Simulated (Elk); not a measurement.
# HgSe (F-43m) in Elk: settings compared

The runs below take HgSe through band structure, second-harmonic response, with PBE, TB-mBJ.

Everything below comes from runs of Elk 11.2.3 (patched build). Logs are shortened: lines on timing, memory, paths and dates and some standing lists are left out, and cuts for length are marked.

### 1 Starting point

The structure is cubic, space group F-43m (No. 216). Conventional cell: a = 6.078 Å, b = 6.078 Å, c = 6.078 Å, α = 90.00°, β = 90.00°, γ = 90.00°. Around Hg (site symmetry -43m) lie 4 Se at 2.63 Å. Around Se (site symmetry -43m) lie 4 Hg at 2.63 Å.

### 2 Band structure, PBE

Contents of elk.in:

```
tasks
  0
  21

xctype
  20

rgkmax
  10.0

gmaxvr
  20.0

lmaxapw
  10

lmaxo
  8

nrmtscf
  1.5

nxlo
  2

lorbcnd
  .true.

nempty
  8

epspot
  1e-06

epsengy
  1e-05

maxscl
  120

stype
  3

swidth
  0.001837466

tforce
  .true.

plot1d
  10 80
  0.0 0.0 0.0
  0.5 0.0 0.5
  0.5 0.25 0.75
  0.375 0.375 0.75
  0.0 0.0 0.0
  0.5 0.5 0.5
  0.625 0.25 0.625
  0.5 0.25 0.75
  0.5 0.5 0.5
  0.375 0.375 0.75

sppath
  './'

avec
  0.00000000000 5.74287769274 5.74287769274
  5.74287769274 0.00000000000 5.74287769274
  5.74287769274 5.74287769274 0.00000000000

atoms
  2
  'Hg.in'
  1
  0.0000000000 0.0000000000 0.0000000000   0.000 0.000 0.000
  'Se.in'
  1
  0.7500000000 0.7500000000 0.7500000000   0.000 0.000 0.000

ngridk
  5 5 5
```

Contents of Hg.in:

```
 'Hg'                                       : spsymb
 'mercury'                                  : spname
  -80.0000                                  : spzn
   365653.2015                              : spmass
  0.223607E-06    2.5100    36.5968    700    : rminsp, rmt, rmaxsp, nrmt
  22                                        : nstsp
   1   0   1   2.00000  T                   : nsp, lsp, ksp, occsp, spcore
   2   0   1   2.00000  T
   2   1   1   2.00000  T
   2   1   2   4.00000  T
   3   0   1   2.00000  T
   3   1   1   2.00000  T
   3   1   2   4.00000  T
   3   2   2   4.00000  T
   3   2   3   6.00000  T
   4   0   1   2.00000  T
   4   1   1   2.00000  T
   4   1   2   4.00000  T
   4   2   2   4.00000  T
   4   2   3   6.00000  T
   4   3   3   6.00000  T
   4   3   4   8.00000  T
   5   0   1   2.00000  T
   5   1   1   2.00000  F
   5   1   2   4.00000  F
   5   2   2   4.00000  F
   5   2   3   6.00000  F
   6   0   1   2.00000  F
   1                                        : apword
    0.1500   0  F                           : apwe0, apwdm, apwve
   0                                        : nlx
   5                                        : nlorb
   0   2                                    : lorbl, lorbord
    0.1500   0  F                           : lorbe0, lorbdm, lorbve
    0.1500   1  F
   1   2                                    : lorbl, lorbord
    0.1500   0  F                           : lorbe0, lorbdm, lorbve
    0.1500   1  F
   2   2                                    : lorbl, lorbord
    0.1500   0  F                           : lorbe0, lorbdm, lorbve
    0.1500   1  F
   1   2                                    : lorbl, lorbord
    0.1500   0  F                           : lorbe0, lorbdm, lorbve
   -2.2710   0  T
   2   2                                    : lorbl, lorbord
    0.1500   0  F                           : lorbe0, lorbdm, lorbve
   -0.3442   0  T
```

Contents of Se.in:

```
 'Se'                                       : spsymb
 'selenium'                                 : spname
  -34.0000                                  : spzn
   143935.2749                              : spmass
  0.342997E-06    2.1500    37.1314    500    : rminsp, rmt, rmaxsp, nrmt
  12                                        : nstsp
   1   0   1   2.00000  T                   : nsp, lsp, ksp, occsp, spcore
   2   0   1   2.00000  T
   2   1   1   2.00000  T
   2   1   2   4.00000  T
   3   0   1   2.00000  T
   3   1   1   2.00000  T
   3   1   2   4.00000  T
   3   2   2   4.00000  F
   3   2   3   6.00000  F
   4   0   1   2.00000  F
   4   1   1   2.00000  F
   4   1   2   2.00000  F
   1                                        : apword
    0.1500   0  F                           : apwe0, apwdm, apwve
   0                                        : nlx
   5                                        : nlorb
   0   2                                    : lorbl, lorbord
    0.1500   0  F                           : lorbe0, lorbdm, lorbve
    0.1500   1  F
   1   2                                    : lorbl, lorbord
    0.1500   0  F                           : lorbe0, lorbdm, lorbve
    0.1500   1  F
   2   2                                    : lorbl, lorbord
    0.1500   0  F                           : lorbe0, lorbdm, lorbve
    0.1500   1  F
   2   2                                    : lorbl, lorbord
    0.1500   0  F                           : lorbe0, lorbdm, lorbve
   -1.9444   0  T
   0   2                                    : lorbl, lorbord
    0.1500   0  F                           : lorbe0, lorbdm, lorbve
   -0.6402   0  T
```

Potentials or basis: APW+lo converged.

Run with:

```
> OMP_NUM_THREADS=2 elk
```

INFO.OUT:

```text
┌─────────────────────────┐
│ Elk code version 11.2.3 │
└─────────────────────────┘

All units are atomic (Hartree, Bohr, etc.)

┌─────────────────────────────────────────────────┐
│ Ground-state run starting from atomic densities │
└─────────────────────────────────────────────────┘

Lattice vectors :
   0.000000000       5.742877693       5.742877693
   5.742877693       0.000000000       5.742877693
   5.742877693       5.742877693       0.000000000

Reciprocal lattice vectors :
 -0.5470415394      0.5470415394      0.5470415394
  0.5470415394     -0.5470415394      0.5470415394
  0.5470415394      0.5470415394     -0.5470415394

Unit cell volume      :    378.8076117
Brillouin zone volume :   0.6548184509

Muffin-tin inner radius fraction :   0.1000000000E-01

Nuclei treated as point charges

Species : 1 (Hg)
 parameters loaded from : Hg.in
 name : mercury
 nuclear charge    :   -80.00000000
 electronic charge :    80.00000000
 atomic mass :    365653.2015
 muffin-tin radius :    2.510000000
 number of radial points in muffin-tin :   1049
 inner part over the whole radius :   0.9850681109E-02
 number on inner part of muffin-tin    :    758
 approximate nuclear radius :   0.1038385165E-03
 number of mesh points to nuclear radius :    413
 atomic positions (lattice), magnetic fields (Cartesian) :
  1 :   0.00000000  0.00000000  0.00000000    0.00000000  0.00000000  0.00000000

Species : 2 (Se)
 parameters loaded from : Se.in
 name : selenium
 nuclear charge    :   -34.00000000
 electronic charge :    34.00000000
 atomic mass :    143935.2749
 muffin-tin radius :    2.150000000
 number of radial points in muffin-tin :    749
 inner part over the whole radius :   0.9900560885E-02
 number on inner part of muffin-tin    :    534
 approximate nuclear radius :   0.7785908700E-04
 number of mesh points to nuclear radius :    273
 atomic positions (lattice), magnetic fields (Cartesian) :
  1 :   0.75000000  0.75000000  0.75000000    0.00000000  0.00000000  0.00000000

Total number of atoms per unit cell :    2
Total muffin-tin volume :    107.8681587
 ratio of muffin-tin to unit cell volume :   0.2847571047

Spin treatment :
 spin-unpolarised

Number of Bravais lattice symmetries :   48
Number of crystal symmetries         :   24
Crystal has no inversion symmetry
Complex Hermitian eigensolver will be used

k-point grid :      5     5     5
k-point offset :    0.000000000       0.000000000       0.000000000
[... 93 lines left out ...]
 total in muffin-tins        :    109.9145346
 total calculated charge     :    113.9994460
 total charge                :    114.0000000
 error                       :   0.5539959056E-03

┌─────────────────┐
│ Loop number : 2 │
└─────────────────┘

Energies :
 Fermi                       :     0.40519658044994E-01
 sum of occupied eigenvalues :     -13538.134024149
 electron kinetic            :      25174.720599856
 core electron kinetic       :      24763.599192706
 Coulomb                     :     -46806.205888128
 Coulomb potential           :     -38108.076651759
 nuclear-nuclear             :     -1698.0054075618
 electron-nuclear            :     -52133.255992965
 Madelung                    :     -27752.167562249
 xc potential                :     -604.77797224617
 exchange                    :     -455.07263534153
 correlation                 :     -6.5847457104696
 electron entropic           :    -0.57419278398991E-04
 total energy                :     -22093.142726743
[... 9 lines left out ...]
Charges :
 core                        :    80.00000000
 valence                     :    34.00000000
 interstitial                :    4.083811656
 muffin-tins (core leakage)
  species : 1 (Hg)
   atom 1                    :    78.06393939     (  0.3835121441E-03)
  species : 2 (Se)
   atom 1                    :    31.85224895     (  0.2968096825E-03)
 total in muffin-tins        :    109.9161883
 total calculated charge     :    113.9994462
 total charge                :    114.0000000
 error                       :   0.5537965818E-03

RMS change in Kohn-Sham potential (target) :   0.1744765627     (  0.1000000000E-05)
Absolute change in total energy (target)   :   0.4496171598     (  0.1000000000E-04)

[... 14 loops left out; their totals and residuals stand in TOTENERGY.OUT and RMSDVS.OUT ...]

┌──────────────────┐
│ Loop number : 17 │
└──────────────────┘

Energies :
 Fermi                       :     0.17332668888104
 sum of occupied eigenvalues :     -13526.791799934
 electron kinetic            :      25178.223910735
 core electron kinetic       :      24763.628835550
 Coulomb                     :     -46808.499664093
 Coulomb potential           :     -38101.258689494
 nuclear-nuclear             :     -1698.0054075618
 electron-nuclear            :     -52144.023099749
 Madelung                    :     -27757.870319346
 xc potential                :     -603.75702117583
 exchange                    :     -455.22438182493
 correlation                 :     -6.5876720992194
 electron entropic           :    -0.57466370549050E-04
 total energy                :     -22092.087864748
[... 9 lines left out ...]
Charges :
 core                        :    80.00000000
 valence                     :    34.00000000
 interstitial                :    4.002568610
 muffin-tins (core leakage)
  species : 1 (Hg)
   atom 1                    :    78.27147901     (  0.3670288536E-03)
  species : 2 (Se)
   atom 1                    :    31.72595238     (  0.2971391981E-03)
 total in muffin-tins        :    109.9974314
 total calculated charge     :    113.9994408
 total charge                :    114.0000000
 error                       :   0.5591866834E-03

RMS change in Kohn-Sham potential (target) :   0.1102904014E-07 (  0.1000000000E-05)
Absolute change in total energy (target)   :   0.4791814717E-05 (  0.1000000000E-04)

Convergence targets achieved

┌──────────────────┐
│ Loop number : 18 │
└──────────────────┘

Energies :
 Fermi                       :     0.17332669528965
 sum of occupied eigenvalues :     -13526.791799241
 electron kinetic            :      25178.223911696
 core electron kinetic       :      24763.628836240
 Coulomb                     :     -46808.499664326
 Coulomb potential           :     -38101.258689707
 nuclear-nuclear             :     -1698.0054075618
 electron-nuclear            :     -52144.023099967
 Madelung                    :     -27757.870319472
 xc potential                :     -603.75702122971
 exchange                    :     -455.22438182604
 correlation                 :     -6.5876720993185
 electron entropic           :    -0.57466370533435E-04
 total energy                :     -22092.087864021
[... 9 lines left out ...]
Charges :
 core                        :    80.00000000
 valence                     :    34.00000000
 interstitial                :    4.002568615
 muffin-tins (core leakage)
  species : 1 (Hg)
   atom 1                    :    78.27147901     (  0.3670288581E-03)
  species : 2 (Se)
   atom 1                    :    31.72595237     (  0.2971392001E-03)
 total in muffin-tins        :    109.9974314
 total calculated charge     :    113.9994408
 total charge                :    114.0000000
 error                       :   0.5591866871E-03

┌──────────────────────────────┐
│ Self-consistent loop stopped │
└──────────────────────────────┘

Warning : core states of species 1 leak from the muffin-tin :   0.3670288581E-03

Warning : core states of species 2 leak from the muffin-tin :   0.2971392001E-03

Wrote STATE.OUT

Warning : forces can be off the total's slope at a low rgkmax or by a GGA

Forces :
 species :    1 (Hg)
  atom :    1
   Hellmann-Feynman          :    -0.00000000    0.00000000    0.00000000
   IBS                       :     0.00000000   -0.00000000   -0.00000000
   total force               :    -0.00000000   -0.00000000    0.00000000
   total magnitude           :     0.00000000
 species :    2 (Se)
  atom :    1
   Hellmann-Feynman          :    -0.00000000    0.00000000    0.00000000
   IBS                       :     0.00000000   -0.00000000   -0.00000000
   total force               :     0.00000000    0.00000000   -0.00000000
   total magnitude           :     0.00000000
```

It took 86 s on 2 threads of Arm Neoverse V2, shared host; peak memory 0.24 GiB.

What came out:

```yaml
Free_energy: -601156.3358 eV
Band_gap_along_the_path: none (metal or under the smearing width)
Density_of_states_at_the_Fermi_level: 0.21 states/eV per cell
```

Levels at the corners of the path, in eV from the Fermi level:
```csv
point,band 15,band 16,band 17,band 18,band 19,band 20
Γ,-0.98,-0.04,-0.04,-0.04,5.46,5.46
X,-5.14,-2.35,-2.35,2.75,2.96,8.42
W,-5.35,-2.79,-2.46,3.59,5.10,6.06
K,-5.30,-2.93,-1.92,2.90,4.45,7.93
Γ,-0.98,-0.04,-0.04,-0.04,5.46,5.46
L,-5.56,-1.01,-1.01,1.08,6.23,6.23
U,-5.30,-2.93,-1.92,2.90,4.45,7.93
W,-5.35,-2.79,-2.46,3.59,5.10,6.06
L,-5.56,-1.01,-1.01,1.08,6.23,6.23
K,-5.30,-2.93,-1.92,2.90,4.45,7.93
```

Caveat: spin-orbit coupling is left out, which moves the levels of the heavy elements; some core charge leaks from the spheres.

[end of part 1 of 2]
